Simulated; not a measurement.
**AgAu$_{3}$: course of a relaxation**

Level of theory: DFT PBEsol, scalar-relativistic, plane waves, PAW. Run with 420 eV cutoff, 10×10×10 k-mesh, Gaussian smearing of 0.10 eV, no spin polarisation.

What was changed in CuAu3: Cu → Ag on all its sites, cell and atoms relaxed.

Spin–orbit coupling is left out, which can shift energies with elements as heavy as these.

Command:

```bash
dft run input.yaml --threads 1 --pin off --max-ram 2560MiB --backend cpu --events-out ev --progress --plain --runs-dir out
```

Input:

```yaml
crystal:
  lattice:
    - [4.0387032124, 0.0, 0.0]
    - [0.0, 4.0387032124, 0.0]
    - [0.0, 0.0, 4.0387032124]
  atoms:
    - { symbol: Ag, position: [0.0, 0.0, 0.0] }
    - { symbol: Au, position: [0.0, 0.5, 0.5] }
    - { symbol: Au, position: [0.5, 0.0, 0.5] }
    - { symbol: Au, position: [0.5, 0.5, 0.0] }
basis:
  ecutwfc: 420
kpoints:
  mp_grid: { grid: [10, 10, 10] }
hamiltonian:
  xc: pbesol
scf:
  occupations: { method: gaussian, width: 0.1 }
output:
  forces: true
  stress: true
  eigenvalues: true
  write_density: true
  write_potential: true
  elf: true
  volumetric_format: npy
relax:
  adjacent_minimum: "off"
  f_tol: 0.01
  max_steps: 60
  cell: { stress_tol: 0.1 }
```

F is the free energy. Steps run on the plane waves of an earlier cell, but the last one, and at times one on the way, on a freshly chosen basis, so a repeated geometry can differ a little in energy.

At step 2 the energy rises: a step can overshoot before the optimiser corrects it.

Steps:

| step | F − F(1) (eV) | largest force component (eV/Å) | V (Å³/atom) | P (GPa) |
| --- | --- | --- | --- | --- |
| 1 | 0.0000 | 0.000 | 16.469 | 4.32 |
| 2 | 0.0398 | 0.000 | 17.642 | -6.13 |
| 3 | -0.0213 | 0.000 | 16.934 | -0.41 |
| 4 | -0.0215 | 0.000 | 16.892 | -0.02 |
| 5 | -0.0220 | 0.000 | 16.892 | -0.03 |

Relaxed structure:

```
CELL_PARAMETERS angstrom
4.07303 0.00000 0.00000
0.00000 4.07303 0.00000
0.00000 0.00000 4.07303
ATOMIC_POSITIONS crystal
Ag 0.00000 0.00000 0.00000
Au 0.00000 0.50000 0.50000
Au 0.50000 0.00000 0.50000
Au 0.50000 0.50000 0.00000
```

Symmetry: Pm-3m, No. 221, cubic system. Conventional cell: a = 4.073 Å, b = 4.073 Å, c = 4.073 Å, α = 90.00°, β = 90.00°, γ = 90.00°. Ag (site symmetry m-3m) is surrounded by 12 Au at 2.88 Å. Au (site symmetry 4/mmm) has 4 Ag at 2.88 Å and 8 Au at 2.88 Å as nearest neighbours.

The run converged. The run took 50 s on 1 thread of Arm Neoverse V1, on a shared host, peak memory 0.43 GiB.